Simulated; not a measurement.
# ThGe2: finding the volume of zero pressure

The cell of ThGe2 is brought to zero pressure in steps from a wide start, first on a coarse mesh.

Program: an electronic-structure code. Level of theory: DFT PBE, scalar-relativistic, plane waves, PAW. These are calculated values, not measurements.

### 1 Starting point

The structure is orthorhombic, space group Cmmm (No. 65). Conventional cell: a = 4.081 Å, b = 17.206 Å, c = 4.216 Å, α = 90.00°, β = 90.00°, γ = 90.00°. Ge (site symmetry m2m) is surrounded by 2 Ge at 2.59 Å. Ge (site symmetry mmm) is surrounded by 4 Ge at 2.93 Å and 4 Th at 3.11 Å. Ge (site symmetry mmm) has 4 Ge at 2.93 Å and 4 Th at 3.16 Å as nearest neighbours. Th (site symmetry m2m) has 10 Ge at 3.11 to 3.46 Å as nearest neighbours.

Structure file:

```
Ge Th
1.0
     2.04067   -8.60318    0.00000
     2.04067    8.60318    0.00000
     0.00000    0.00000    4.21572
Ge Th
4 2
Direct
  0.29642 0.70358 0.50000
  0.70358 0.29642 0.50000
  0.50000 0.50000 0.00000
  0.00000 0.00000 0.50000
  0.13672 0.86328 0.00000
  0.86328 0.13672 0.00000
```

### 2 Coarse mesh, 24.67 Å³/atom

Input file input.yaml:

```yaml
crystal:
  lattice:
    - [2.0406687275, -8.6031843767, 0.0]
    - [2.0406687275, 8.6031843767, 0.0]
    - [0.0, 0.0, 4.2157206345]
  atoms:
    - { symbol: Ge, position: [0.29641928, 0.70358072, 0.5] }
    - { symbol: Ge, position: [0.70358072, 0.29641928, 0.5] }
    - { symbol: Ge, position: [0.5, 0.5, 0.0] }
    - { symbol: Ge, position: [0.0, 0.0, 0.5] }
    - { symbol: Th, position: [0.1367217, 0.8632783, 0.0] }
    - { symbol: Th, position: [0.8632783, 0.1367217, 0.0] }
basis:
  ecutwfc: 420
kpoints:
  mp_grid: { grid: [6, 6, 4] }
hamiltonian:
  xc: pbe
scf:
  occupations: { method: gaussian, width: 0.1 }
output:
  forces: true
  stress: true
  eigenvalues: true
  write_density: true
  write_potential: true
  elf: true
  volumetric_format: npy
relax:
  adjacent_minimum: "off"
  f_tol: 0.03
  max_steps: 40
  cell: { stress_tol: 0.3, fix: [volume] }
```

Started as:

```bash
dft run input.yaml --threads 2 --pin off --max-ram 5632MiB --backend cpu --events-out ev --progress --plain --runs-dir out
```

The log of the run:

```text
Warning: RAYON_NUM_THREADS=2 ignored (pool sized by the plan → 2); use --threads N
basis.fft_grid_basis auto: the FFT boxes are laid along the combinations [[1, 1, 0], [0, 1, 0], [0, 0, 1]] of the cell's own vectors, 4.081, 8.842 and 4.216 Å long. The dense box has 30×60×30 points. Along the cell's own vectors, as sized, it would have 60×60×30, 2.00 times as many. Of the 8 symmetry operations that the crystal satisfies within crystal.symmetry.tolerance (time reversal apart; of a slab, those that keep its plane) the dense box along the cell's own vectors carries 8, and the one as laid loses 4 of those. basis.fft_grid_basis: typed keeps the cell's own vectors: state it where this run's energies or levels are differenced outside the engine with another run's, or held beside a run that keeps those vectors. Those combinations have planes normal to reciprocal vector 3, as the cell's own vectors have. Each planar average written beside output.write_density, output.write_potential has a row for each plane of the box: 30. The volumetric files lie along those combinations, not along the cell's own vectors: a cube or XSF file states them, and fields.json those of NumPy files.
Engine: dft, x86_64-unknown-linux-gnu
Pseudopotentials: kind: paw
Pseudopotential: Ge, paw, valence charge 14, recommended cutoff 420 eV (normal), Ge.paw
Pseudopotential: Th, paw, valence charge 12, recommended cutoff 420 eV (normal), Th.paw
Functional definition: PBE
  parameter kappa = 0.804
  parameter beta = 0.06672455060314922
  exchange = pbe_x(kappa = kappa, mu = beta*pi^2/3)
  correlation = pbe_c(beta = beta)
Crystal: 6 atoms, lattice volume = 148.024 Å³
Basis set: ecut = 420 eV, 2897 PW (Γ), FFT grids on a1+a2, a2, a3, exchange–correlation on 60×120×60 points (8 copies of the dense FFT grid, shifted against one another)
Bands: 48, of which v1, the nominal top of the filled ones, is band 40 counted from 1 (39 counted from 0)
Symmetry: 8 space group operations
Space group: Cmmm (ITA 65), of the structure as read, at distance tolerance 5.3e-5 Å
k-points: 39 of 144
Non-local potential: Ge, projectors of the file, l = 0: 2, l = 1: 2, l = 2: 3, l = 3: 1
Non-local potential: Th, projectors of the file, l = 0: 3, l = 1: 2, l = 2: 2, l = 3: 3
PAW form: soft (Blöchl's): semilocal exchange-correlation on the pseudo side does not see the compensation charge
PAW one-centre angular grid: Ge, 590 points (default); XC on 64 Gauss nodes
PAW one-centre angular grid: Th, 590 points (default); XC on 64 Gauss nodes
Initial density: superposition of atomic densities (neutral atoms: chi_scale 0, normalization atom), corrected by the library's trained network
Initial wavefunctions: pseudopotential atomic-orbital guess
Functional: x = pbe(κ = 0.804, μ = 0.2195149727645171), c = pbe(β = 0.06672455060314922)
SCF iter   1: F=—  HF=-43651.006206 eV  |F-HF|=—  |Δ(HF+E_count)|=         —  Δρ=4.85e-3  dr2=7.73e-2  ethr=1.77e-3  ⟨swp⟩=5.2  Hψ=6668  notcnv=0
preconditioner: auto → Kerker (q_TF=auto, 2.462 Å⁻¹)  [metal: Δε(μ)=0.073 eV  Ē_g=18.160 eV  σ=0.100 eV  W_gap=0.38  n_scr=44 (ndim 8)  ℏωp=26.6 eV  f_vac=0.000  D(μ)=2.24/eV (n_scr^D=10)]
SCF iter   2: F=—  HF=-43651.003589 eV  |F-HF|=—  |Δ(HF+E_count)|=   2.62e-3  Δρ=2.99e-3  dr2=3.94e-2  ethr=9.67e-5  ⟨swp⟩=1.1  Hψ=2188  notcnv=0  defer=1
SCF iter   3: F=—  HF=-43651.002450 eV  |F-HF|=—  |Δ(HF+E_count)|=   1.14e-3  Δρ=7.35e-4  dr2=1.06e-3  ethr=4.93e-5  ⟨swp⟩=2.1  Hψ=2293  notcnv=0  defer=1
SCF iter   4: F=—  HF=-43651.002044 eV  |F-HF|=—  |Δ(HF+E_count)|=   4.06e-4  Δρ=3.56e-4  dr2=2.74e-4  ethr=1.33e-6  ⟨swp⟩=2.0  Hψ=3256  notcnv=0  defer=1
SCF iter   5: F=—  HF=-43651.002041 eV  |F-HF|=—  |Δ(HF+E_count)|=   3.22e-6  Δρ=1.22e-4  dr2=9.29e-5  ethr=3.42e-7  ⟨swp⟩=1.4  Hψ=1881  notcnv=0  defer=1
SCF iter   6: F=—  HF=-43651.002045 eV  |F-HF|=—  |Δ(HF+E_count)|=   4.13e-6  Δρ=3.50e-5  dr2=5.50e-6  ethr=1.16e-7  ⟨swp⟩=2.0  Hψ=2115  notcnv=0  defer=26
SCF iter   7: F=—  HF=-43651.002045 eV  |F-HF|=—  |Δ(HF+E_count)|=   2.98e-7  Δρ=8.97e-6  dr2=1.97e-7  ethr=6.87e-9  ⟨swp⟩=2.5  Hψ=2851  notcnv=0  defer=31
SCF iter   8: F=—  HF=-43651.002045 eV  |F-HF|=—  |Δ(HF+E_count)|=   5.12e-8  Δρ=5.96e-6  dr2=7.23e-8  ethr=1.25e-10  ⟨swp⟩=16.8  Hψ=13796  notcnv=0
SCF iter   9: F=-43651.002045 eV  HF=-43651.002045 eV  |F-HF|=2.47e-9  |Δ(HF+E_count)|=   4.42e-8  Δρ=1.95e-6  dr2=9.91e-9  ethr=9.04e-11  ⟨swp⟩=8.7  Hψ=11507  notcnv=0
SCF 1 converged in 9 iterations: F = -43651.002045 eV  dr2 = 9.91e-9
relax step   1: F+E_penalty+E_count = -43651.00204471 eV  Δ(F+E_penalty+E_count) = +0.000e0 eV  max|allowed force component| = 1.709e-1 eV/Å  Δτ_max = 0.0000 Å  P = -3.457 GPa  Ω = 148.024 Å³  fix = [volume]  reactions: volume -3.457 GPa  (9 SCF iters, dr2 threshold 1.00e-7 eV, accepted)
Basis set: ecut = 420 eV, 2885 PW (Γ), FFT grids on a1+a2, a2, a3, exchange–correlation on 60×120×60 points (8 copies of the dense FFT grid, shifted against one another)
Initial density: handed on by an earlier stage of this run
Initial wavefunctions: those handed on with the density
iter 1 solved again at ethr=9.45e-5 eV; its pass at ethr=3.10e-3 eV (dr2=7.56e-2 eV) is discarded
SCF iter   1: F=—  HF=-43651.021035 eV  |F-HF|=—  |Δ(HF+E_count)|=         —  Δρ=2.79e-3  dr2=7.68e-2  ethr=9.45e-5  ⟨swp⟩=1.1  Hψ=9861  notcnv=0
preconditioner: auto → Kerker (q_TF=auto, 2.462 Å⁻¹)  [metal: Δε(μ)=0.034 eV  Ē_g=18.128 eV  σ=0.100 eV  W_gap=0.19  n_scr=44 (ndim 8)  ℏωp=26.6 eV  f_vac=0.000  D(μ)=2.45/eV (n_scr^D=14)]
SCF iter   2: F=—  HF=-43651.015172 eV  |F-HF|=—  |Δ(HF+E_count)|=   5.86e-3  Δρ=1.71e-3  dr2=3.67e-2  ethr=9.45e-5  ⟨swp⟩=1.0  Hψ=1872  notcnv=0
SCF iter   3: F=—  HF=-43651.010196 eV  |F-HF|=—  |Δ(HF+E_count)|=   4.98e-3  Δρ=5.24e-4  dr2=7.24e-4  ethr=4.58e-5  ⟨swp⟩=2.0  Hψ=2169  notcnv=0
SCF iter   4: F=—  HF=-43651.010037 eV  |F-HF|=—  |Δ(HF+E_count)|=   1.59e-4  Δρ=2.63e-4  dr2=1.63e-4  ethr=9.05e-7  ⟨swp⟩=2.1  Hψ=2981  notcnv=0
SCF iter   5: F=—  HF=-43651.010045 eV  |F-HF|=—  |Δ(HF+E_count)|=   8.80e-6  Δρ=7.22e-5  dr2=3.26e-5  ethr=2.04e-7  ⟨swp⟩=2.0  Hψ=2928  notcnv=0
SCF iter   6: F=—  HF=-43651.010041 eV  |F-HF|=—  |Δ(HF+E_count)|=   4.13e-6  Δρ=2.37e-5  dr2=1.58e-6  ethr=4.08e-8  ⟨swp⟩=2.0  Hψ=2239  notcnv=0
SCF iter   7: F=-43651.010041 eV  HF=-43651.010041 eV  |F-HF|=5.68e-7  |Δ(HF+E_count)|=   1.49e-7  Δρ=1.31e-5  dr2=2.78e-7  ethr=7.50e-10  ⟨swp⟩=16.2  Hψ=16891  notcnv=0
SCF 2 converged in 7 iterations: F = -43651.010041 eV  dr2 = 2.78e-7
relax step   2: F+E_penalty+E_count = -43651.01004089 eV  Δ(F+E_penalty+E_count) = -7.996e-3 eV  max|allowed force component| = 1.319e-1 eV/Å  Δτ_max = 0.0375 Å  P = -3.665 GPa  Ω = 148.024 Å³  energy of the carried Pulay correction = -1.373e-17 eV  fix = [volume]  reactions: volume -3.665 GPa  (7 SCF iters, dr2 threshold 6.00e-7 eV, accepted)
iter 1 solved again at ethr=1.40e-5 eV; its pass at ethr=3.10e-3 eV (dr2=1.12e-2 eV) is discarded
SCF iter   1: F=—  HF=-43651.014838 eV  |F-HF|=—  |Δ(HF+E_count)|=         —  Δρ=1.07e-3  dr2=1.16e-2  ethr=1.40e-5  ⟨swp⟩=1.7  Hψ=8155  notcnv=0
preconditioner: auto → Kerker (q_TF=auto, 2.462 Å⁻¹)  [metal: Δε(μ)=0.024 eV  Ē_g=18.156 eV  σ=0.100 eV  W_gap=0.14  n_scr=44 (ndim 8)  ℏωp=26.6 eV  f_vac=0.000  D(μ)=2.61/eV (n_scr^D=14)]
SCF iter   2: F=—  HF=-43651.013984 eV  |F-HF|=—  |Δ(HF+E_count)|=   8.55e-4  Δρ=6.61e-4  dr2=5.56e-3  ethr=1.40e-5  ⟨swp⟩=1.0  Hψ=1872  notcnv=0
SCF iter   3: F=—  HF=-43651.013219 eV  |F-HF|=—  |Δ(HF+E_count)|=   7.65e-4  Δρ=1.98e-4  dr2=6.98e-5  ethr=6.95e-6  ⟨swp⟩=2.0  Hψ=2194  notcnv=0
SCF iter   4: F=—  HF=-43651.013260 eV  |F-HF|=—  |Δ(HF+E_count)|=   4.05e-5  Δρ=9.32e-5  dr2=1.70e-5  ethr=8.72e-8  ⟨swp⟩=2.0  Hψ=3372  notcnv=0
SCF iter   5: F=—  HF=-43651.013257 eV  |F-HF|=—  |Δ(HF+E_count)|=   3.12e-6  Δρ=2.71e-5  dr2=4.46e-6  ethr=2.13e-8  ⟨swp⟩=2.5  Hψ=3542  notcnv=0
SCF iter   6: F=-43651.013256 eV  HF=-43651.013256 eV  |F-HF|=6.32e-8  |Δ(HF+E_count)|=   6.48e-7  Δρ=7.00e-6  dr2=1.62e-7  ethr=7.50e-10  ⟨swp⟩=12.8  Hψ=15080  notcnv=0
SCF 3 converged in 6 iterations: F = -43651.013256 eV  dr2 = 1.62e-7
relax step   3: F+E_penalty+E_count = -43651.01325586 eV  Δ(F+E_penalty+E_count) = -3.215e-3 eV  max|allowed force component| = 1.966e-2 eV/Å  Δτ_max = 0.0153 Å  P = -3.608 GPa  Ω = 148.024 Å³  fix = [volume]  reactions: volume -3.608 GPa  (6 SCF iters, dr2 threshold 6.00e-7 eV, accepted)
Initial wavefunctions: pseudopotential atomic-orbital guess (no wavefunctions were taken with the density)
iter 1 solved again at ethr=6.00e-8 eV; its pass at ethr=3.10e-3 eV (dr2=4.80e-5 eV) is discarded
SCF iter   1: F=—  HF=-43651.011965 eV  |F-HF|=—  |Δ(HF+E_count)|=         —  Δρ=3.52e-4  dr2=3.93e-6  ethr=6.00e-8  ⟨swp⟩=4.7  Hψ=12635  notcnv=0
preconditioner: auto → Kerker (q_TF=auto, 2.462 Å⁻¹)  [metal: Δε(μ)=0.028 eV  Ē_g=18.158 eV  σ=0.100 eV  W_gap=0.15  n_scr=44 (ndim 8)  ℏωp=26.6 eV  f_vac=0.000  D(μ)=2.55/eV (n_scr^D=14)]
SCF iter   2: F=—  HF=-43651.012954 eV  |F-HF|=—  |Δ(HF+E_count)|=   9.90e-4  Δρ=1.79e-4  dr2=1.07e-6  ethr=4.91e-9  ⟨swp⟩=2.0  Hψ=2190  notcnv=0
SCF iter   3: F=—  HF=-43651.013265 eV  |F-HF|=—  |Δ(HF+E_count)|=   3.10e-4  Δρ=4.24e-6  dr2=3.37e-8  ethr=1.34e-9  ⟨swp⟩=2.0  Hψ=2006  notcnv=0
SCF iter   4: F=—  HF=-43651.013265 eV  |F-HF|=—  |Δ(HF+E_count)|=   3.64e-8  Δρ=2.08e-6  dr2=1.95e-8  ethr=4.22e-11  ⟨swp⟩=2.0  Hψ=3351  notcnv=0
SCF iter   5: F=—  HF=-43651.013265 eV  |F-HF|=—  |Δ(HF+E_count)|=   2.42e-9  Δρ=1.26e-6  dr2=7.78e-9  ethr=2.43e-11  ⟨swp⟩=1.0  Hψ=1873  notcnv=0
SCF iter   6: F=-43651.013265 eV  HF=-43651.013265 eV  |F-HF|=3.20e-10  |Δ(HF+E_count)|=  3.35e-10  Δρ=4.68e-7  dr2=7.88e-10  ethr=2.70e-12  ⟨swp⟩=7.8  Hψ=10553  notcnv=0
SCF 4 converged in 6 iterations: F = -43651.013265 eV  dr2 = 7.88e-10
relax step   4: F+E_penalty+E_count = -43651.01326466 eV  Δ(F+E_penalty+E_count) = -8.803e-6 eV  max|allowed force component| = 1.970e-2 eV/Å  Δτ_max = 0.0000 Å  P = -3.608 GPa  Ω = 148.024 Å³  fix = [volume]  reactions: volume -3.608 GPa  stress off target by 4.00e-2 GPa on what of the cell is left free  SCF on the basis re-selected at this cell (its energy is not comparable with the rows above)  (6 SCF iters)
basis re-selected at this cell: Δ(F+E_penalty+E_count) = -8.803e-6 eV, ΔP = +0.000 GPa vs the last step (what re-selecting the basis moved, of the pressure what is left beyond the Pulay correction that the steps carried, after the strain that the cell walked since its last selection, with what the two solves' SCF thresholds leave and, on support functions, any second-order correction that the steps lacked; it is no measure of the basis error at this ecutwfc). This SCF's stress stands 4.00e-2 GPa from its target on what of the cell is left free (relax.cell.stress_tol is 3.00e-1 GPa) and its largest allowed force component is 1.97e-2 eV/Å (relax.f_tol is 3.00e-2 eV/Å): within both
SCF converged after 6 iterations
Free energy (F): -43651.013265 eV
Harris-Foulkes:  -43651.013265 eV  (|F-HF|=3.20e-10)
Internal energy: -43651.000498 eV  (E = F + TS)
E sigma→0 (E₀):  -43651.006881 eV
Entropy (-TS):   -0.012766 eV (-2.128 meV/atom)
Fermi energy:    12.116884 eV
--- Per-component energies (eV) ---
  E_band       = -464.383815
  E_kinetic    = 889.660462
  E_local      = -10159.062837  (includes V_loc(G=0)·N_el)
  E_nonlocal   = 1984.296019
  E_hartree    = 4383.952259
  E_xc         = -1078.810466
  E_vxc        = -611.866958  (∫ρ·V_xc dr)
  E_paw        = -32171.243020  (= ΣΔE_a)
  E_vpaw       = -1335.317703  (= ΣTr[D̂ρ^β])
  E_aug_tail   = 0.001168  (compensation charges beyond the density's cutoff)
  E_ewald      = -7499.794083
  E_smearing   = -0.012766  (= −TS)
  E_closure    = -0.000000  (closes the sum)
  Σ components = -43651.013265   (vs F -43651.013265, Δ=0.00e0)
--- Forces (eV/Å), atoms counted from 1 ---
  atom   1  Ge     0.00000000    -0.01969604     0.00000000
  atom   2  Ge     0.00000000     0.01969604     0.00000000
  atom   3  Ge    -0.00000000     0.00000000     0.00000000
  atom   4  Ge     0.00000000     0.00000000     0.00000000
  atom   5  Th     0.00000000     0.01025755     0.00000000
  atom   6  Th     0.00000000    -0.01025755     0.00000000
  max |Σ_I F_I| component: 6.31e-30 eV/Å
--- Stress (GPa, compression-positive) ---
       -3.626110       0.000000       0.000000
        0.000000      -3.629278       0.000000
        0.000000       0.000000      -3.567687
  P = ⅓ Tr σ = -3.6077 GPa (-36.077 kbar)
--- Band table (eV; the first three rows and the last of 39) ---
  k-point 0: bands = ["-27.6212", "-27.6132", "-12.2739", "-12.2158", "-12.1500", "-12.1440", "-12.1338", "-12.1157", "-12.1035", "-12.0908", "-12.0846", "-12.0778", "-12.0555", "-12.0468", "-11.9635", "-11.9394", "-11.9279", "-11.9160", "-11.8996", "-11.8821", "-11.8756", "-11.8270", "-5.8835", "-5.5118", "-5.4533", "-5.3943", "-5.3467", "-5.3198", "1.2767", "2.7848", "5.0430", "7.1439", "9.5769", "9.7026", "9.7526", "9.9758", "10.1644", "10.6247", "10.7180", "11.7794", "12.6499", "12.8912", "13.1666", "13.7576", "13.7984", "13.8348", "13.9840", "14.1890"]
  k-point 1: bands = ["-27.6162", "-27.6085", "-12.2736", "-12.2163", "-12.1523", "-12.1429", "-12.1343", "-12.1150", "-12.1025", "-12.0926", "-12.0839", "-12.0567", "-12.0538", "-12.0365", "-11.9713", "-11.9389", "-11.9369", "-11.9244", "-11.8921", "-11.8865", "-11.8779", "-11.8335", "-5.8309", "-5.6842", "-5.5898", "-5.4856", "-5.3205", "-5.2980", "1.8428", "2.8287", "5.6720", "5.7688", "9.0659", "9.7441", "9.8656", "10.0913", "10.5492", "10.5916", "11.3484", "11.8381", "12.3060", "12.4466", "12.8649", "13.2528", "13.5848", "13.8399", "13.9610", "14.0857"]
  k-point 2: bands = ["-27.6113", "-27.6039", "-12.2733", "-12.2168", "-12.1547", "-12.1419", "-12.1348", "-12.1142", "-12.1016", "-12.0942", "-12.0835", "-12.0521", "-12.0224", "-12.0187", "-11.9830", "-11.9789", "-11.9342", "-11.9196", "-11.8921", "-11.8825", "-11.8804", "-11.8421", "-5.9015", "-5.7733", "-5.7697", "-5.4593", "-5.2942", "-5.2762", "2.2870", "3.8067", "3.8854", "6.5060", "8.4839", "9.1148", "9.5006", "10.4127", "11.0458", "11.1727", "11.4324", "11.6795", "11.7873", "12.8048", "13.1068", "13.3559", "13.5919", "13.9170", "14.0057", "14.0792"]
  k-point 38: bands = ["-27.6101", "-27.6051", "-12.2733", "-12.2168", "-12.1547", "-12.1419", "-12.1348", "-12.1142", "-12.1016", "-12.0942", "-12.0835", "-12.0521", "-12.0224", "-12.0187", "-11.9830", "-11.9789", "-11.9342", "-11.9197", "-11.8920", "-11.8825", "-11.8804", "-11.8422", "-5.8785", "-5.7978", "-5.6541", "-5.5837", "-5.3103", "-5.2599", "2.3220", "3.8481", "3.9323", "6.5097", "7.7080", "9.4703", "9.7458", "9.8615", "11.3219", "11.4172", "12.0469", "12.0984", "12.1261", "12.5103", "12.6717", "13.3085", "13.3783", "13.6949", "13.7564", "14.0478"]
--- Relaxed structure (3 steps of the walk, 3 accepted, 1 SCFs on fresh bases) ---
  F+E_penalty+E_count = -43651.01326466 eV   max|allowed force component| = 1.970e-2 eV/Å   (the final SCF, on the basis selected at the relaxed cell)
  cell:  # Å, volume = 148.0245 Å³
    - [2.057257355590171, -8.517656182315312, 0.0]
    - [2.057257355590171, 8.517656182315312, 0.0]
    - [0.0, 0.0, 4.22371721405526]
  atoms:
    - { symbol: Ge, position: [0.29814827306225034, 0.7018517269377497, 0.5] }
    - { symbol: Ge, position: [0.7018517269377497, 0.29814827306225034, 0.5] }
    - { symbol: Ge, position: [0.5, 0.5, 0.0] }
    - { symbol: Ge, position: [-6.721245684620987e-20, 6.721245684620987e-20, 0.5] }
    - { symbol: Th, position: [0.13801152591016075, 0.8619884740898393, 0.0] }
    - { symbol: Th, position: [0.8619884740898393, 0.13801152591016075, 0.0] }
```

Wall time 43 s (2 threads of Intel Xeon Platinum 8259CL at 2.50GHz (Skylake/Cascade Lake), shared host); peak memory 0.64 GiB.

Relaxation path:

```
step  energy from step 1 (eV/cell)  largest force component (eV/Å)  pressure (GPa)  volume (Å³)
   1                        0.0000                          0.1709           -3.46       148.02
   2                       -0.0080                          0.1319           -3.66       148.02
   3                       -0.0112                          0.0197           -3.61       148.02
   4                       -0.0112                          0.0197           -3.61       148.02
```

Step 1 is the start. Step 4 repeats the geometry before it on a plane-wave basis chosen anew for that cell, so its energy need not be comparable with the rows above.

Lengths and angles in the start's conventional setting:

|  | before | after | change |
| --- | --- | --- | --- |
| a (Å) | 4.081 | 4.115 | +0.8 % |
| b (Å) | 17.206 | 17.035 | -1.0 % |
| c (Å) | 4.216 | 4.224 | +0.2 % |
| volume (Å³/atom) | 24.67 | 24.67 | 0.0 % |
| shortest distance (Å) | 2.592 | 2.631 | +1.5 % |
| space group (0.01 Å) | Cmmm | Cmmm | same |

The run keeps the 8 symmetry operations of the start, so it could not have lowered the symmetry.

### 3 Coarse mesh, 24.08 Å³/atom

Input file input.yaml:

```yaml
crystal:
  lattice:
    - [2.0406301086, -8.4488144438, 0.0]
    - [2.0406301086, 8.4488144438, 0.0]
    - [0.0, 0.0, 4.1895801193]
  atoms:
    - { symbol: Ge, position: [0.2981482731, 0.7018517269, 0.5] }
    - { symbol: Ge, position: [0.7018517269, 0.2981482731, 0.5] }
    - { symbol: Ge, position: [0.5, 0.5, 0.0] }
    - { symbol: Ge, position: [0.0, 0.0, 0.5] }
    - { symbol: Th, position: [0.1380115259, 0.8619884741, 0.0] }
    - { symbol: Th, position: [0.8619884741, 0.1380115259, 0.0] }
basis:
  ecutwfc: 420
kpoints:
  mp_grid: { grid: [6, 6, 4] }
hamiltonian:
  xc: pbe
scf:
  occupations: { method: gaussian, width: 0.1 }
output:
  forces: true
  stress: true
  eigenvalues: true
  write_density: true
  write_potential: true
  elf: true
  volumetric_format: npy
relax:
  adjacent_minimum: "off"
  f_tol: 0.03
  max_steps: 40
  cell: { stress_tol: 0.3, fix: [volume] }
```

Started as:

```bash
dft run input.yaml --threads 2 --pin off --max-ram 5632MiB --backend cpu --events-out ev --progress --plain --runs-dir out
```

The log of the run, cut to the lines that bear on the results:

```text
[...]
relax step   4: F+E_penalty+E_count = -43651.07315247 eV  Δ(F+E_penalty+E_count) = -5.768e-7 eV  max|allowed force component| = 9.309e-4 eV/Å  Δτ_max = 0.0000 Å  P = -1.729 GPa  Ω = 144.464 Å³  fix = [volume]  reactions: volume -1.729 GPa  stress off target by 2.79e-2 GPa on what of the [...]
SCF converged after 5 iterations
Free energy (F): -43651.073152 eV
[...]
E sigma→0 (E₀):  -43651.066544 eV
[...]
    - [2.041870361255777, 8.43661906200182, 0.0]
    - [0.0, 0.0, 4.193087809184168]
  atoms:
    - { symbol: Ge, position: [0.2986027505766967, 0.7013972494233033, 0.5] }
    - { symbol: Ge, position: [0.7013972494233033, 0.2986027505766967, 0.5] }
    - { symbol: Ge, position: [0.5, 0.5, 0.0] }
    - { symbol: Ge, position: [8.5550635906566e-21, -8.555063590656597e-21, 0.5] }
    - { symbol: Th, position: [0.13841208637878272, 0.8615879136212172, 0.0] }
    - { symbol: Th, position: [0.8615879136212172, 0.13841208637878272, 0.0] }
```

It took 37 s on 2 threads of Intel Xeon Platinum 8259CL at 2.50GHz (Skylake/Cascade Lake), shared host; peak memory 0.64 GiB.

[end of part 1 of 3]
